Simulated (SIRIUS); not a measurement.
# TiSi (Cmmm) in SIRIUS: further runs

One crystal, TiSi, is run at these levels: PBE; tasks: single point.

Program: SIRIUS 7.10.0. These are calculated values, not measurements. Logs are shortened: lines on timing, memory, paths and dates and some standing lists are left out, and cuts for length are marked. The log counts tension as positive stress, the text compression.

**1. The undisturbed crystal**

It takes space group Cmmm (No. 65, orthorhombic). Conventional cell: a = 3.632 Å, b = 4.235 Å, c = 3.804 Å, α = 90.00°, β = 90.00°, γ = 90.00°. Ti (site symmetry mmm) is surrounded by 8 Si at 2.63 to 2.85 Å and 4 Ti at 2.79 Å. Around Si (site symmetry mmm) lie 8 Ti at 2.63 to 2.85 Å and 4 Si at 2.79 Å.

The cell comes from a database or a generator and needn't be the stable form of this composition.

**2. Single point, PBE, 14.62 Å³/atom (strain = -0.04 (shear xy))**

File sirius.json:

```json
{
  "control": {
    "processing_unit": "cpu",
    "verbosity": 2,
    "num_bands_to_print": 15,
    "print_forces": true,
    "print_stress": true
  },
  "parameters": {
    "electronic_structure_method": "pseudopotential",
    "xc_functionals": ["XC_GGA_X_PBE", "XC_GGA_C_PBE"],
    "gk_cutoff": 9.2,
    "pw_cutoff": 18.4,
    "ngridk": [5, 5, 4],
    "shiftk": [0, 0, 0],
    "smearing": "fermi_dirac",
    "smearing_width": 0.0018374661,
    "num_bands": 15,
    "num_mag_dims": 0,
    "num_dft_iter": 100,
    "energy_tol": 1e-08,
    "density_tol": 1e-06
  },
  "iterative_solver": {
    "type": "davidson",
    "min_tolerance": 1e-09,
    "tolerance_scale": [0.1, 0.25]
  },
  "mixer": {
    "type": "anderson",
    "beta": 0.7,
    "max_history": 8
  },
  "settings": {
    "tol_ne": 1e-10,
    "pseudo_grid_cutoff": 6.5
  },
  "unit_cell": {
    "lattice_vectors": [
      [3.512113601469, -4.070370975206, 0.0],
      [3.352044425672, 3.933087814663, 0.0],
      [0.0, 0.0, 7.188393456152]
    ],
    "atom_coordinate_units": "lattice",
    "atom_types": ["Ti", "Si"],
    "atom_files": {
      "Si": "Si.json",
      "Ti": "Ti.json"
    },
    "atoms": {
      "Ti": [
        [0.5, 0.5, 0.0]
      ],
      "Si": [
        [0.0, 0.0, 0.5]
      ]
    }
  }
}
```

Potentials or basis: PseudoDojo 0.4.1 PBE standard (scalar relativistic).

Launch:

```bash
$ upf_to_json Si.upf
$ upf_to_json Ti.upf
$ OMP_NUM_THREADS=1 sirius.scf --input=sirius.json --output=out.json --task=0
```

What it wrote:

```text
[info] SIRIUS version : 7.10.0
[info] number of MPI ranks           : 1
[info] MPI grid                      : 1 1
[info] maximum number of OMP threads : 1
[fft] FFT context for density and potential
[fft] =====================================
[fft]   comm size                             : 1
[fft]   plane wave cutoff                     : 18.4
[fft]   grid size                             : 36 36 45   total : 58320
[fft]   grid limits                           : -17 18   -17 18   -22 22
[fft]   number of G-vectors within the cutoff : 10363
[fft]   local number of G-vectors             : 10363
[fft]   number of G-shells                    : 5377
[fft] FFT context for coarse grid
[fft] =====================================
[fft]   comm size                             : 1
[fft]   plane wave cutoff                     : 18.4
[fft]   grid size                             : 36 36 45   total : 58320
[fft]   grid limits                           : -17 18   -17 18   -22 22
[fft]   number of G-vectors within the cutoff : 10363
[fft]   local number of G-vectors             : 10363
[fft]   number of G-shells                    : 5377
[unit cell] lattice vectors
[unit cell]   a1 :       3.5121136015     -4.0703709752      0.0000000000
[unit cell]   a2 :       3.3520444257      3.9330878147      0.0000000000
[unit cell]   a3 :       0.0000000000      0.0000000000      7.1883934562
[unit cell] reciprocal lattice vectors
[unit cell]   b1 :       0.9000202340     -0.7670583396      0.0000000000
[unit cell]   b2 :       0.9314351498      0.8036874472     -0.0000000000
[unit cell]   b3 :      -0.0000000000      0.0000000000      0.8740736502
[unit cell] unit cell volume :       197.37542508 [a.u.^3]
[unit cell] 1/sqrt(omega)    :         0.07117926
[unit cell] MT volume        :         0.00000000 ( 0.00%)
[unit cell] IT volume        :       197.37542508 (100.00%)
[unit cell] number of atom types : 2
[unit cell] type id : 0 symbol : Ti mt_radius :  15.850000 num_atoms : 1
[unit cell] type id : 1 symbol : Si mt_radius :  15.090000 num_atoms : 1
[unit cell] total number of atoms : 2
[unit cell] number of symmetry classes : 2
[unit cell] number of PAW atoms : 0
[unit cell] atom id  type id  class id             position                      vector_field
[unit cell] ------------------------------------------------------------------------------------------
[unit cell]      0        0        0      0.50000   0.50000   0.00000      0.00000   0.00000   0.00000
[unit cell]      1        1        1      0.00000   0.00000   0.50000      0.00000   0.00000   0.00000
[unit cell] atom id         position (Cartesian, a.u.)
[unit cell] ---------------------------------------------
[unit cell]      0       3.432079   -0.068642    0.000000
[unit cell]      1       0.000000    0.000000    3.594197
[unit cell] class id : 0 atom id : 0
[unit cell] class id : 1 atom id : 1
[unit cell] minimum bond length:     4.970124
[unit cell] total number of pseudo wave-functions: 14
[sym] space group number   : 10
[sym] international symbol : P2/m
[sym] Hall symbol          : -P 2y
[sym] space group transformation matrix :
[sym]  -0.0000 -1.0000  0.0000
[sym]   0.0000  0.0000  1.0000
[... 212 lines left out ...]
[find] iteration : 2, RMS : 2.687020369334e-03, energy difference : 9.048806057805e-04
[find] Hartree energy of density residual : 2.753509753669e-03
[find] | SCF iteration   3 out of 100|
[diagonalize] iterative solver tolerance (occupied, empty): 4.32917e-05 4.32917e-05
[diagonalize] average number of iterations: 2.46154
[find] Total energy                   :     -63.62204654 (Ha),    -127.24409307 (Ry)
[find] Free energy (E-TS)             :     -63.62265802 (Ha),    -127.24531604 (Ry)
[find] band gap (eV)                  :       0.00000000
[find] Efermi                         :       0.48423779
[find] iteration : 3, RMS : 2.243655953627e-03, energy difference : -1.706206512075e-03
[find] Hartree energy of density residual : 3.018165867828e-03
[find] | SCF iteration   4 out of 100|
[diagonalize] iterative solver tolerance (occupied, empty): 1.08229e-05 1.08229e-05
[... 38 lines left out ...]
[find] Free energy (E-TS)             :     -63.62316171 (Ha),    -127.24632342 (Ry)
[find] band gap (eV)                  :       0.00000000
[find] Efermi                         :       0.48798483
[find] iteration : 8, RMS : 1.747523168151e-06, energy difference : -6.413198860855e-08
[find] Hartree energy of density residual : 4.551301784540e-10
[find] | SCF iteration   9 out of 100|
[diagonalize] iterative solver tolerance (occupied, empty): 1.05693e-08 1.05693e-08
[diagonalize] average number of iterations: 2.53846
[find] Total energy                   :     -63.62246723 (Ha),    -127.24493445 (Ry)
[find] Free energy (E-TS)             :     -63.62316172 (Ha),    -127.24632344 (Ry)
[find] band gap (eV)                  :       0.00000000
[find] Efermi                         :       0.48798417
[find] iteration : 9, RMS : 1.901167274754e-06, energy difference : -9.454637961426e-09
[find] Hartree energy of density residual : 8.053276959492e-10
[find] bands are converged : true
[find] iterative solver converged : false
[find] +------------------------------+
[find] | SCF iteration  10 out of 100|
[find] +------------------------------+
[diagonalize] iterative solver tolerance (occupied, empty): 2.64232e-09 2.64232e-09
[diagonalize] average number of iterations: 2.92308
[diagonalize] Lowest band energies
[diagonalize] ik:    0   -1.592297   -0.725017   -0.711501   -0.705864    0.061442    0.403592    0.430555    0.449518    0.551368    0.579175    0.598434    0.669096    0.723751    0.726322    0.802745
[diagonalize] ik:    1   -1.591579   -0.724249   -0.717353   -0.705772    0.089342    0.411603    0.413959    0.436675    0.575584    0.575753    0.579780    0.588119    0.722689    0.749386    0.878861
[diagonalize] ik:    2   -1.590410   -0.726891   -0.723000   -0.705281    0.166472    0.302359    0.387661    0.454905    0.560691    0.581493    0.611401    0.656758    0.685975    0.785301    0.798084
[diagonalize] ik:    3   -1.591211   -0.723956   -0.714922   -0.710241    0.091804    0.415588    0.422472    0.442955    0.564579    0.568617    0.593532    0.597641    0.705272    0.726205    0.861096
[diagonalize] ik:    4   -1.590475   -0.723165   -0.717162   -0.713943    0.127095    0.407737    0.417422    0.430476    0.533558    0.565812    0.588837    0.606815    0.655804    0.732442    0.904556
[diagonalize] ...
[diagonalize] ik:   34   -1.589385   -0.727593   -0.723379   -0.709409    0.190923    0.344949    0.368439    0.455192    0.545228    0.550304    0.555406    0.619918    0.721464    0.752374    0.883514
[diagonalize] ik:   35   -1.588707   -0.726882   -0.722606   -0.715073    0.221016    0.341235    0.377093    0.482195    0.505721    0.548387    0.569901    0.605539    0.664142    0.722182    0.847855
[diagonalize] ik:   36   -1.587653   -0.726035   -0.722959   -0.721480    0.290141    0.329216    0.361687    0.438459    0.550090    0.566369    0.583391    0.623298    0.644336    0.690207    0.741508
[diagonalize] ik:   37   -1.587684   -0.726099   -0.722430   -0.721560    0.257455    0.353575    0.378201    0.447882    0.544785    0.568146    0.570505    0.600231    0.675704    0.686731    0.733537
[diagonalize] ik:   38   -1.588757   -0.726564   -0.722736   -0.714636    0.205525    0.361025    0.364663    0.477519    0.545145    0.550253    0.573352    0.584543    0.686136    0.734728    0.809254
[find] Charges and magnetic moments
[find] --------------------------------------------------------------------------------
[find] total charge          : 16.000000
[find] Energy
[find] --------------------------------------------------------------------------------
[find] valence_eval_sum               :      -4.71962337
[find] <rho|V^{XC}>                   :     -11.48260722
[find] <rho|E^{XC}>                   :     -10.36147084
[find] <mag|B^{XC}>                   :       0.00000000
[find] <rho|V^{H}>                    :      29.98229447
[find] one-electron contribution      :     -23.21931062 (Ha),     -46.43862123 (Ry)
[find] hartree contribution           :      14.99114723
[find] xc contribution                :     -10.36147084
[find] ewald contribution             :     -45.03285948
[find] PAW contribution               :       0.00000000
[find] smearing (-TS)                 :      -0.00069450
[find] SCF correction                 :       0.00002649
[find] Total energy                   :     -63.62246722 (Ha),    -127.24493444 (Ry)
[find] Free energy (E-TS)             :     -63.62316172 (Ha),    -127.24632345 (Ry)
[find] band gap (eV)                  :       0.00000000
[find] Efermi                         :       0.48797934
[find] iteration : 10, RMS : 9.216712991205e-07, energy difference : 4.431242928149e-09
[find] Hartree energy of density residual : 3.038981452249e-10
[find] bands are converged : true
[find] iterative solver converged : true
[find] converged after 11 SCF iterations!
[find] Charges and magnetic moments
[find] --------------------------------------------------------------------------------
[find] total charge          : 16.000000
[find] Energy
[find] --------------------------------------------------------------------------------
[find] valence_eval_sum               :      -4.71962337
[find] <rho|V^{XC}>                   :     -11.48260722
[find] <rho|E^{XC}>                   :     -10.36147084
[find] <mag|B^{XC}>                   :       0.00000000
[find] <rho|V^{H}>                    :      29.98229447
[find] one-electron contribution      :     -23.21931062 (Ha),     -46.43862123 (Ry)
[find] hartree contribution           :      14.99114723
[find] xc contribution                :     -10.36147084
[find] ewald contribution             :     -45.03285948
[find] PAW contribution               :       0.00000000
[find] smearing (-TS)                 :      -0.00069450
[find] SCF correction                 :       0.00002649
[find] Total energy                   :     -63.62246722 (Ha),    -127.24493444 (Ry)
[find] Free energy (E-TS)             :     -63.62316172 (Ha),    -127.24632345 (Ry)
[find] band gap (eV)                  :       0.00000000
[find] Efermi                         :       0.48797934
[ground_state] === stress tensor components [kbar] ===
[ground_state] === stress_kin ===
[ground_state] -25228.899235 -111.120220    0.000000
[ground_state]  -111.120220-25288.752706    0.000000
[ground_state]     0.000000    0.000000-24748.722614
[ground_state] === stress_har ===
[ground_state] -9553.990977 -454.912393    0.000000
[ground_state]  -454.912393-10052.352599    0.000000
[ground_state]     0.000000    0.000000-2739.635968
[ground_state] === stress_ewald ===
[ground_state] 19855.303273 -754.331342    0.000000
[ground_state]  -754.33134219653.879168    0.000000
[ground_state]     0.000000    0.00000027617.325036
[ground_state] === stress_vloc ===
[ground_state] 13463.333466 1236.692961    0.000000
[ground_state]  1236.69296114149.566949    0.000000
[ground_state]     0.000000    0.000000-1307.335190
[ground_state] === stress_xc ===
[ground_state]  1832.224364   -1.772002    0.000000
[ground_state]    -1.772002 1833.206278    0.000000
[ground_state]     0.000000    0.000000 1836.651743
[ground_state] === stress_core ===
[ground_state]  2810.520551    0.180062    0.000000
[ground_state]     0.180062 2804.040076    0.000000
[ground_state]     0.000000    0.000000 2814.349907
[ground_state] === stress_nonloc ===
[ground_state] -3205.153141   48.657758    0.000000
[ground_state]    48.657758-3104.928010    0.000000
[ground_state]     0.000000    0.000000-3453.271521
[ground_state] === stress_us_nl ===
[ground_state] -3205.153141   48.657758    0.000000
[ground_state]    48.657758-3104.928010    0.000000
[ground_state]     0.000000    0.000000-3453.271521
[ground_state] === stress_total ===
[ground_state]   -26.661699  -36.605175    0.000000
[ground_state]   -36.605175   -5.340843    0.000000
[ground_state]     0.000000    0.000000   19.361395
[ground_state] ==== total Forces in Ha/bohr =====
[ground_state] atom:    0, force:       0.0000000      0.0000000      0.0000000
[... 14 lines left out ...]
[ground_state] atom:    0, force:       0.0000000      0.0000000      0.0000000
[ground_state] atom:    1, force:       0.0000000      0.0000000      0.0000000
[~DFT_ground_state] local op. applied: 15123
[~DFT_ground_state] evp. work count: 4105.48
[~DFT_ground_state] number of iterative solver steps: 1236
```

Run time: 32 s. Hardware: 1 thread of Arm Neoverse V1, shared host; peak memory 0.36 GiB.

What came out:

| Property | Result |
| --- | --- |
| Free energy | -1731.2744 eV |
| Pressure | 0.4 GPa |
| Band gap on the k mesh | none (metal or under the smearing width) |

Caveat: the k mesh is coarse (spacing up to 0.46 Å⁻¹), so the values aren't converged.

**3. Single point, PBE, 14.63 Å³/atom (strain = -0.02 (shear xy))**

sirius.json, as its differences from that of step 2:

```diff
@@ -39,6 +39,7 @@
     "lattice_vectors": [
-      [3.512113601469, -4.070370975206, 0.0],
-      [3.352044425672, 3.933087814663, 0.0],
-      [0.0, 0.0, 7.188393456152]
+      [0.652157290354, -0.758083681817, 0.0],
+      [0.637124544901, 0.745190863465, 0.0],
+      [0.0, 0.0, 1.350182363378]
     ],
+    "lattice_vectors_scale": 5.3240167041,
     "atom_coordinate_units": "lattice",
```

Potentials or basis: PseudoDojo 0.4.1 PBE standard (scalar relativistic).

Launch:

```bash
$ upf_to_json Si.upf
$ upf_to_json Ti.upf
$ OMP_NUM_THREADS=1 sirius.scf --input=sirius.json --output=out.json --task=0
```

It took 34 s on 1 thread of Arm Neoverse V1, shared host; peak memory 0.36 GiB.

Results (log left out):

```
Free energy            : -1731.2846 eV
Pressure               : 0.2 GPa
Band gap on the k mesh : none (metal or under the smearing width)
```

Caveat: the k mesh is coarse (spacing up to 0.46 Å⁻¹), so the values aren't converged.
